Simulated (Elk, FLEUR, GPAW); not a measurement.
## CsH: programs and potentials compared

```
Cs H
1.0
     0.00000    3.18800    3.18800
     3.18800    0.00000    3.18800
     3.18800    3.18800    0.00000
Cs H
1 1
Cartesian
  0.0000 0.0000 0.0000
  3.1880 3.1880 3.1880
```

Alike in all runs: task equation of state; functional PBEsol; k mesh 7 × 7 × 7; occupations fermi-dirac, width 0.05 eV; no spin polarisation; no spin-orbit coupling.

| program and potentials | plane-wave cutoff (eV) | notes | equilibrium volume (Å³/atom) | bulk modulus (GPa) |
| --- | --- | --- | --- | --- |
| Elk, all-electron APW+lo, large basis | - | - | 30.58 | 10.1 |
| FLEUR, all-electron, FLAPW | - | - | 30.59 | 10.1 |
| GPAW, PAW data sets generated for this functional | 600 | - | 30.74 | 9.9 |

The equilibrium volume spans 30.58 (Elk, all-electron APW+lo, large basis) to 30.74 Å³/atom (GPAW, PAW data sets generated for this functional), with all-electron results at 30.58 to 30.59. The bulk modulus spans 9.9 (GPAW, PAW data sets generated for this functional) to 10.1 GPa (FLEUR, all-electron, FLAPW), with all-electron results at 10.1.

The functional is the same throughout but for its coding, so the spread measures potentials, basis and numerics; runs on potential files found faulty are left out.

Wall-clock times with 2 atoms in the input, where recorded: PBEsol equation of state in GPAW, 67 s on one thread of AMD EPYC 7R43 (Zen 3). Each time covers all that its run computed. The hosts were shared, so the times are rough.
